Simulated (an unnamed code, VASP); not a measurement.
**One calculation of BaO2, two programs**

Contents of run.py:

```python
from ase.calculators.vasp import Vasp
from ase.dft.bandgap import bandgap
from ase.spacegroup import crystal

atoms = crystal(
    ['Ba', 'O'],
    basis=[[0.0, 0.0, 0.0], [0.5, 0.5, 0.1093]],
    spacegroup=139,
    setting=1,
    cellpar=[3.8016, 3.8016, 6.7786, 90.0, 90.0, 90.0],
    primitive_cell=True,
)
calc = Vasp(
    directory='calc',
    xc='pbe',
    pp='PBE',
    setups='gw',
    prec='Accurate',
    encut=550,
    ediff=1e-06,
    ismear=0,
    sigma=0.1,
    lreal=False,
    lasph=True,
    nelm=80,
    algo='Normal',
    isif=2,
    lwave=False,
    lcharg=False,
    kpts=[10, 10, 10],
    gamma=True,
    nbands=18,
)
atoms.calc = calc

print('energy (eV):', atoms.get_potential_energy())
print('free energy (eV):', atoms.get_potential_energy(force_consistent=True))
print('forces (eV/A):')
print(atoms.get_forces())
print('stress (eV/A^3, Voigt):', atoms.get_stress())
print('Fermi level (eV):', calc.get_fermi_level())
gap, top, bottom = bandgap(calc)
print('band gap (eV):', gap, 'from (spin, k, band)', top, 'to', bottom)
```

Contents of input.yaml:

```yaml
crystal:
  lattice:
    - [-1.9008, 1.9008, 3.3893]
    - [1.9008, -1.9008, 3.3893]
    - [1.9008, 1.9008, -3.3893]
  atoms:
    - { symbol: Ba, position: [0.0, 0.0, 0.0] }
    - { symbol: O, position: [0.6093, 0.6093, 0.0] }
    - { symbol: O, position: [0.3907, 0.3907, 0.0] }
hamiltonian:
  xc: pbe
  pseudopotentials: { kind: paw }
kpoints:
  mp_grid: { grid: [10, 10, 10] }
scf:
  occupations: { method: gaussian, width: 0.1 }
output:
  forces: true
  stress: true
  eigenvalues: true
```

Alike in both runs: task single point; functional PBE; k mesh 10 × 10 × 10; occupations gaussian, width 0.1 eV; no spin polarisation.

|  | VASP | unnamed code |
| --- | --- | --- |
| version | VASP 6.6.1 | unnamed code |
| potentials or method | VASP PAW PBE potentials, release 64 (Ba_sv_GW, O_GW) | unnamed-code PAW |
| plane-wave cutoff (eV) | 550 | 420 |
| valence electrons in the cell | 22 | 22 |

VASP gave:

```
gap on the k mesh at the Fermi level (eV)       : 2.27
least direct gap on the mesh (eV)               : 2.27
pressure (GPa)                                  : 3.0
largest component of the traceless stress (GPa) : 1.00
rms of the force components (eV/Å)              : 0.077
```

Problem. Estimate the unnamed code's values.

Solution. gap on the k mesh at the Fermi level (eV): 2.26; least direct gap on the mesh (eV): 2.26; pressure (GPa): 2.9; largest component of the traceless stress (GPa): 0.79; rms of the force components (eV/Å): 0.034.

Atom by atom the forces differ by 0.043 eV/Å (rms over components). The functional is the same, so the differences come from potentials, cutoffs and numerics.

Caveats: spin-orbit coupling is left out, which moves the levels of the heavy elements; the pressure holds a Pulay correction of +0.5 GPa for the finite cutoff (unnamed code). A k mesh can miss the band edges.

How long it took:

- unnamed code: 2 s of wall time on 2 threads of an Arm Neoverse V2, started by `dft run input.yaml --threads 2 --pin off --max-ram 5632MiB --backend cpu --events-out ev --progress --plain --runs-dir out`.

Each time is that of a single run on a host shared with other jobs, which can slow it. A time includes anything else that the run computed. The unnamed code was a development build. These times show the scale of the cost.
